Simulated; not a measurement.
# ZrC (Fm-3m): notebook, part 2 of 2

## (4) Elastic constants, PBE

Contents of input.yaml:

```yaml
crystal:
  lattice:
    - [0.0, 2.365, 2.365]
    - [2.365, 0.0, 2.365]
    - [2.365, 2.365, 0.0]
  atoms:
    - { symbol: Zr, position: [0.5, 0.5, 0.5] }
    - { symbol: C, position: [0.0, 0.0, 0.0] }
kpoints:
  mp_grid: { grid: [8, 8, 8] }
scf:
  occupations: { method: fermi_dirac, width: 0.05 }
hamiltonian:
  xc: pbe
  pseudopotentials: { kind: all_electron, lapw: { basis_error: 0.002 } }
output:
  forces: true
  stress: true
elastic:
  mode: clamped_ion
  stencil: two_point
```

Potentials or basis: all-electron LAPW, scalar-relativistic.

Launch:

```sh
> dft run input.yaml --threads 1 --pin off --max-ram 3072MiB --backend cpu --events-out ev --progress --plain --runs-dir out
```

The program printed:

```text
Warning: RAYON_NUM_THREADS=1 ignored (pool sized by the plan → 1); use --threads N
LAPW: plane waves up to 8.059 Å⁻¹, error target 2.0e-3 eV per atom; small_component_spin mean_spin; C in spheres of 1.016 Å, 6 of its electrons in bands, Dirac shells []; Zr in spheres of 1.278 Å, 30 of its electrons in bands, Dirac shells [] (how accurate: hamiltonian.pseudopotentials.lapw.basis_error, Limitations)
Engine: dft, aarch64-unknown-linux-gnu
Pseudopotentials: kind: all_electron
Pseudopotential: Zr, LAPW, valence charge 30, lapw/all_electron/scalar/gaussian/Zr, Koelling and Harmon's equation, gaussian nucleus
Pseudopotential: C, LAPW, valence charge 6, lapw/all_electron/scalar/gaussian/C, Koelling and Harmon's equation, gaussian nucleus
Functional definition: PBE
  parameter kappa = 0.804
  parameter beta = 0.06672455060314922
  exchange = pbe_x(kappa = kappa, mu = beta*pi^2/3)
  correlation = pbe_c(beta = beta)
Crystal: 2 atoms, lattice volume = 26.456 Å³
Basis set: ecut = 247.46562976775294 eV, 259 PW (Γ), exchange–correlation at level 2
Bands: 22, of which v1, the nominal top of the filled ones, is band 18 counted from 1 (17 counted from 0)
Symmetry: 48 space group operations
Space group: Fm-3m (ITA 225), of the structure as read, at distance tolerance 3.0e-5 Å
k-points: 29 of 512
Non-local potential: Zr, projectors of the file, none
Non-local potential: C, projectors of the file, none
Initial density: superposition of atomic densities (chi_scale 0.1, normalization cell, long waves kept (reshape's long-wave potential 0.00 eV rms))
Initial wavefunctions: plane waves of lowest kinetic energy (no species holds an atomic orbital)
Functional: x = pbe(κ = 0.804, μ = 0.2195149727645171), c = pbe(β = 0.06672455060314922)
iter 1 solved again at ethr=1.65e-2 eV; its pass at ethr=1.00e-1 eV (dr2=5.94e0 eV) is discarded
SCF iter   1: F=—  HF=-98967.561777 eV  |F-HF|=—  |Δ(HF+E_count)|=         —  Δρ=1.23e-1  dr2=5.94e0  ethr=1.65e-2  ⟨swp⟩=2.0  Hψ=4025  notcnv=0
preconditioner: auto → none  [insulator: Δε(μ)=0.286 eV  Ē_g=18.216 eV  σ=0.050 eV  W_gap=0.88  n_scr=14 (ndim 8)  ℏωp=27.0 eV  f_vac=0.000  D(μ)=0.07/eV (n_scr^D=0)  ε∞_Penn≈3.2]
SCF iter   2: F=—  HF=-98967.071522 eV  |F-HF|=—  |Δ(HF+E_count)|=   4.90e-1  Δρ=9.21e-2  dr2=3.11e0  ethr=1.65e-2  ⟨swp⟩=3.0  Hψ=1874  notcnv=0
iter 3 solved again at ethr=7.46e-5 eV; its pass at ethr=8.63e-3 eV (dr2=2.69e-2 eV) is discarded
SCF iter   3: F=—  HF=-98965.692106 eV  |F-HF|=—  |Δ(HF+E_count)|=    1.38e0  Δρ=1.14e-2  dr2=2.71e-2  ethr=7.46e-5  ⟨swp⟩=2.2  Hψ=3257  notcnv=0
SCF iter   4: F=—  HF=-98965.688978 eV  |F-HF|=—  |Δ(HF+E_count)|=         —  Δρ=3.65e-3  dr2=4.40e-3  ethr=7.46e-5  ⟨swp⟩=2.1  Hψ=2010  notcnv=0
the basis was enlarged: its passes take 118.7 KiB over the memory plan, 1 of 1 planned eigensolver slots
SCF iter   5: F=—  HF=-98965.689016 eV  |F-HF|=—  |Δ(HF+E_count)|=   3.81e-5  Δρ=1.22e-3  dr2=3.37e-4  ethr=1.22e-5  ⟨swp⟩=2.1  Hψ=1964  notcnv=0
SCF iter   6: F=—  HF=-98965.688441 eV  |F-HF|=—  |Δ(HF+E_count)|=   5.75e-4  Δρ=3.09e-4  dr2=2.37e-5  ethr=9.37e-7  ⟨swp⟩=2.3  Hψ=1978  notcnv=0
SCF iter   7: F=—  HF=-98965.688402 eV  |F-HF|=—  |Δ(HF+E_count)|=   3.89e-5  Δρ=9.78e-5  dr2=2.25e-6  ethr=6.59e-8  ⟨swp⟩=2.3  Hψ=1974  notcnv=0
SCF iter   8: F=—  HF=-98965.688399 eV  |F-HF|=—  |Δ(HF+E_count)|=   3.19e-6  Δρ=5.45e-6  dr2=5.47e-9  ethr=6.26e-9  ⟨swp⟩=2.3  Hψ=1978  notcnv=0
SCF iter   9: F=—  HF=-98965.688399 eV  |F-HF|=—  |Δ(HF+E_count)|=   1.66e-9  Δρ=3.77e-7  dr2=2.31e-11  ethr=1.52e-11  ⟨swp⟩=3.0  Hψ=2055  notcnv=0
SCF iter  10: F=-98965.688399 eV  HF=-98965.688399 eV  |F-HF|=2.91e-11  |Δ(HF+E_count)|=  2.04e-10  Δρ=8.07e-9  dr2=1.99e-14  ethr=5.85e-12 (applied; sched 1.00e-12)  ⟨swp⟩=2.0  Hψ=1956  notcnv=0
SCF 1 converged in 10 iterations: F = -98965.688399 eV  dr2 = 1.99e-14
Crystal: 2 atoms, lattice volume = 26.403 Å³
[... 57 lines left out ...]
SCF iter   5: F=—  HF=-98965.688349 eV  |F-HF|=—  |Δ(HF+E_count)|=   1.64e-9  Δρ=5.37e-7  dr2=4.67e-11  ethr=5.85e-12 (applied; sched 3.88e-12)  ⟨swp⟩=2.1  Hψ=6468  notcnv=0
SCF iter   6: F=—  HF=-98965.688349 eV  |F-HF|=—  |Δ(HF+E_count)|=  1.75e-10  Δρ=2.00e-7  dr2=1.04e-11  ethr=5.85e-12 (applied; sched 1.00e-12)  ⟨swp⟩=2.0  Hψ=6429  notcnv=0
SCF iter   7: F=—  HF=-98965.688349 eV  |F-HF|=—  |Δ(HF+E_count)|=  1.46e-10  Δρ=4.10e-8  dr2=6.31e-13  ethr=5.85e-12 (applied; sched 1.00e-12)  ⟨swp⟩=2.0  Hψ=6429  notcnv=0
SCF iter   8: F=-98965.688349 eV  HF=-98965.688349 eV  |F-HF|=4.37e-11  |Δ(HF+E_count)|=  7.28e-11  Δρ=1.87e-8  dr2=6.94e-14  ethr=5.85e-12 (applied; sched 1.00e-12)  ⟨swp⟩=2.0  Hψ=6429  notcnv=0
SCF 5 converged in 8 iterations: F = -98965.688349 eV  dr2 = 6.94e-14
SCF converged after 10 iterations
Free energy (F): -98965.688399 eV
Harris-Foulkes:  -98965.688399 eV  (|F-HF|=2.91e-11)
Internal energy: -98965.685505 eV  (E = F + TS)
E sigma→0 (E₀):  -98965.686952 eV
Entropy (-TS):   -0.002894 eV (-1.447 meV/atom)
Fermi energy:    16.127449 eV
--- Per-component energies (eV) ---
  E_band       = -4576.448544
  E_kinetic    = 102182.965912
  E_xc         = -3258.142659
  E_electrostatic = -197890.508759  (all electrons and nuclei)
  E_smearing   = -0.002894  (= −TS)
  E_closure    = 0.000000  (closes the sum)
  E_atoms      = -98947.444364  (free atoms, spherical and without spin; not in F)
  Σ components = -98965.688399   (vs F -98965.688399, Δ=0.00e0)
  Basis errors (estimates in eV, not in F): energy 7.5e-4 per atom: plane waves 6.8e-4 (3.9e-4 summed), levels above the bands 2.6e-27, relativity 5.0e-8, radial functions 6.9e-5, core shells 4.8e-13; eigenvalues (radial functions only) 1.1e-5; not estimated: angular momenta, meshes, grids; target (lapw.basis_error) 2.0e-3; muffin-tin radii C 1.016 Å, Zr 1.278 Å
--- Forces (eV/Å), atoms counted from 1 ---
  atom   1  Zr     0.00000000    -0.00000000     0.00000000
  atom   2  C      0.00000000    -0.00000000     0.00000000
  max |Σ_I F_I| component: 6.57e-31 eV/Å
--- Stress (GPa, compression-positive) ---
       -2.874287      -0.000000       0.000000
       -0.000000      -2.874287       0.000000
        0.000000       0.000000      -2.874287
  P = ⅓ Tr σ = -2.8743 GPa (-28.743 kbar)
--- Band table (eV; the first three rows and the last of 29) ---
  k-point 0: bands = ["-381.8727", "-294.7537", "-294.7537", "-294.7537", "-248.4708", "-151.9198", "-151.9198", "-151.9198", "-151.9072", "-151.9072", "-31.9992", "-9.7241", "-9.7241", "-9.7241", "4.9327", "17.1041", "17.1041", "17.1041", "17.2592", "17.2592", "17.2592", "18.9290"]
  k-point 1: bands = ["-381.8727", "-294.7537", "-294.7537", "-294.7537", "-248.4708", "-151.9198", "-151.9198", "-151.9198", "-151.9072", "-151.9072", "-31.9857", "-9.8485", "-9.7351", "-9.7351", "5.2699", "15.4306", "15.8025", "15.8025", "17.7498", "17.7498", "18.2028", "20.4498"]
  k-point 2: bands = ["-381.8727", "-294.7537", "-294.7537", "-294.7537", "-248.4708", "-151.9198", "-151.9198", "-151.9198", "-151.9072", "-151.9072", "-31.9529", "-10.1370", "-9.7617", "-9.7617", "6.1565", "13.4684", "14.4537", "14.4537", "18.6937", "18.6937", "18.9152", "22.8135"]
  k-point 28: bands = ["-381.8727", "-294.7537", "-294.7537", "-294.7537", "-248.4708", "-151.9198", "-151.9198", "-151.9198", "-151.9072", "-151.9072", "-31.8753", "-10.2021", "-10.2021", "-10.0102", "6.7703", "13.5797", "13.8413", "13.8413", "19.4044", "19.4044", "21.7103", "23.0488"]
--- Elastic constants: 2 strain directions × 2 members + reference (group order 48) ---
  dense FFT box of the reference and of every strained cell: 18×18×18
  strains applied: 11, 23; error gains: componentwise 1.00 (the most a stress slope's error grows in a printed constant), spectral 1.73 (1 for all six strains in a standard setting)
  C = ∂σ_k/∂η_j (tension-positive GPa; Voigt order 11 22 33 23 13 12):
       421.462    104.705    104.705     -0.000      0.000      0.000
       104.705    421.462    104.705      0.000      0.000      0.000
       104.705    104.705    421.462      0.000      0.000     -0.000
        -0.000      0.000      0.000    151.946      0.000     -0.000
         0.000     -0.000     -0.000     -0.000    151.946     -0.000
         0.000     -0.000      0.000     -0.000     -0.000    151.946
  reference stress σ⁰ (GPa):      2.874      2.874      2.874      0.000      0.000      0.000
  no Pulay correction (none for the plane-wave cutoff is built on LAPW): the batch's stresses and constants are at fixed plane waves
  C* (energy form; C + prestress term) asymmetry max|C*_kj − C*_jk| = 9.948e-14 GPa — a small one proves nothing (zero by symmetry where the batch's group is 432, −43m or m−3m); a large one is finite-difference/SCF noise where every solve meets its electron count
  moduli (Voigt/Reuss/Hill, GPa): K = 210.29/210.29/210.29   G = 154.52/154.46/154.49   E = 372.29   ν = 0.205
  mechanically stable: yes (min eigenvalue of sym C = 151.95 GPa)
  where every solve meets its electron count the energy-path curvature estimates C_jj along a normal strain and C_jj − ¼(σ⁰_aa + σ⁰_bb) along a shear (ab), closely only under elastic.basis: deformed
  strain η (Voigt 11):  stress-route row diagonal C_11 = 421.46 GPa, energy-path curvature d²(F+E_count)/dδ²/Ω₀ = 421.42 GPa
         δ    σ_11 (GPa)             F (eV)   n_scf  n_hpsi   n_pw
    -2.000e-3       2.0218      -98965.6892080      10   50165    259
     2.000e-3       3.7077      -98965.6873117      10   50234    259
  strain η (Voigt 23):  stress-route row diagonal C_44 = 151.95 GPa, energy-path curvature d²(F+E_count)/dδ²/Ω₀ = 150.50 GPa
         δ    σ_23 (GPa)             F (eV)   n_scf  n_hpsi   n_pw
    -2.000e-3      -0.3039      -98965.6883493       8   70093    259
     2.000e-3       0.3039      -98965.6883493       8   70357    259
```

elastic.tsv:

```text
# convention: tension-positive GPa; Voigt order 11 22 33 23 13 12; engineering shear strains; stresses and constants hold the Pulay correction, whose part of sigma0, of c and of each member's stress the lines and columns named pulay_correction_..._gpa give (of c_energy it is that of c and, on the columns of strains 1 to 3, that of sigma0; of a layer's constants it is that of c in the plane, times a tenth of its plane spacing in ang); where a line pulay_correction_withheld stands none holds it
[... 15 lines left out ...]
6	1.4112291288e-29	-1.4112291712e-29	1.5777218104e-30	-1.0396567401e-46	-2.0793134802e-46	1.5194600279e2	1.2970222625e-15	1.2970222625e-15	1.2970222625e-15	-1.0396567401e-46	-2.0793134802e-46	1.5194600279e2	nan	nan	nan	nan	nan	nan
```

elastic_members.tsv:

```text
# convention: tension-positive GPa; Voigt order 11 22 33 23 13 12; engineering shear strains; stresses and constants hold the Pulay correction, whose part of sigma0, of c and of each member's stress the lines and columns named pulay_correction_..._gpa give (of c_energy it is that of c and, on the columns of strains 1 to 3, that of sigma0; of a layer's constants it is that of c in the plane, times a tenth of its plane spacing in ang); where a line pulay_correction_withheld stands none holds it
[... 14 lines left out ...]
3	2.0000000000e-3	2.8741538683e0	2.8740309643e0	2.8740309643e0	3.0388977772e-1	3.8910667875e-15	-4.4469334715e-15	-9.8965688349e4	-9.8965686903e4	8	70357	259	nan	nan	0.0000000000e0	nan	nan	nan	nan	nan	nan	nan	0.0000000000e0
```

Wall time 51 s (1 thread of Arm Neoverse V1, shared host); peak memory 0.35 GiB.

Results:

- Free energy: -98965.6884 eV
- Pressure: -2.9 GPa
- Band gap on the k mesh: none (metal or under the smearing width)
- Clamped-ion elastic constants C11, C12, C44: 421, 105, 152 GPa
- Voigt bulk modulus: 210 GPa

Elastic tensor in Voigt notation (GPa, ions clamped, in the Cartesian axes of the cell as first typed):
```
421 105 105   0   0   0
105 421 105   0   0   0
105 105 421   0   0   0
  0   0   0 152   0   0
  0   0   0   0 152   0
  0   0   0   0   0 152
```

Caveat: the k mesh is thin for a metal, which can move the energy by tens of meV per atom; a metal's response needs a denser mesh; elastic constants of metals need much finer meshes, so these are rough.

## (5) The runs side by side

```tsv
task	level	potentials or basis	k mesh	cutoff (eV)	phonons	basis error allowed	gap on the mesh (eV)
phonons	PBE	all-electron LAPW, scalar-relativistic	10 × 10 × 10	247	-	0.002 eV/atom	none
phonons	PBEsol	all-electron PAW datasets made for the crystal	10 × 10 × 10	310	method dfpt	-	none
elastic constants	PBE	all-electron LAPW, scalar-relativistic	8 × 8 × 8	247	-	0.002 eV/atom	none
```

Alike in all rows: no spin polarisation; cell as given; smearing fermi-dirac 0.05 eV.

Caveats: a metal's response needs a denser mesh; the program warned that the printed levels may be off, so bands, gaps and densities of states are rough (some runs); the k mesh is thin for a metal, which can move the energy by tens of meV per atom (some runs); elastic constants of metals need much finer meshes, so these are rough (some runs).

Compare energies only between runs with the same functional and basis.
